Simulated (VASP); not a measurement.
Here is a VASP 6.6.1 calculation.

INCAR

```
SYSTEM = ZrO2
ALGO     = Fast           ! electronic algorithm
EDIFF    = 1E-7           ! SCF threshold, eV
ENCUT    = 520            ! plane-wave cutoff, eV
GGA      = PE             ! functional
ISIF     = 2              ! what is computed and relaxed
ISMEAR   = 0              ! smearing method
LASPH    = .TRUE.         ! aspherical terms in the spheres
LCHARG   = .FALSE.        ! write CHGCAR
LREAL    = .FALSE.        ! projectors in reciprocal space
LWAVE    = .FALSE.        ! write WAVECAR
NBANDS   = 19             ! bands
NELM     = 60             ! most SCF steps
PREC     = Accurate       ! precision mode
SIGMA    = 0.1            ! smearing width, eV
```

Contents of KPOINTS:

```
k-points
0
G
  6 6 4
  0 0 0
```

Contents of POSCAR:

```
ZrO2
1.0
    3.2124608626      0.0000000000      0.0000000000
   -1.6062304313      2.7820727156      0.0000000000
    0.0000000000      0.0000000000      5.2373796286
Zr O
1 2
Direct
    0.0000000000      0.0000000000      0.0000000000
    0.3333333333      0.6666666667      0.2500000000
    0.6666666667      0.3333333333      0.7500000000
```

Potentials or basis: VASP PAW PBE potentials, release 64 (Zr_sv, O).

Launch:

```sh
$ cat potpaw_PBE.64/Zr_sv/POTCAR potpaw_PBE.64/O/POTCAR > POTCAR
$ mpirun -np 1 vasp_std > vasp.out
```

Q: Estimate the band gap on the k mesh.

A: 2.45 eV, indirect (least direct gap 2.74 eV).

Q: Predict the largest force.

A: 4.409 eV/Å.

Forces on the atoms (eV/Å):
```
Zr   0.000  0.000  0.000
O    0.000  0.000 -4.409
O    0.000  0.000  4.409
```

Caveat: forces of over 1 eV/Å show positions far from the minimum, so gaps and moduli don't describe the material at rest. A k mesh can miss the band edges.

The PBE single point behind this (3 atoms in its input) took 19 s on one MPI rank of Intel Xeon Platinum 8559C (Emerald Rapids). The host was shared with other jobs.
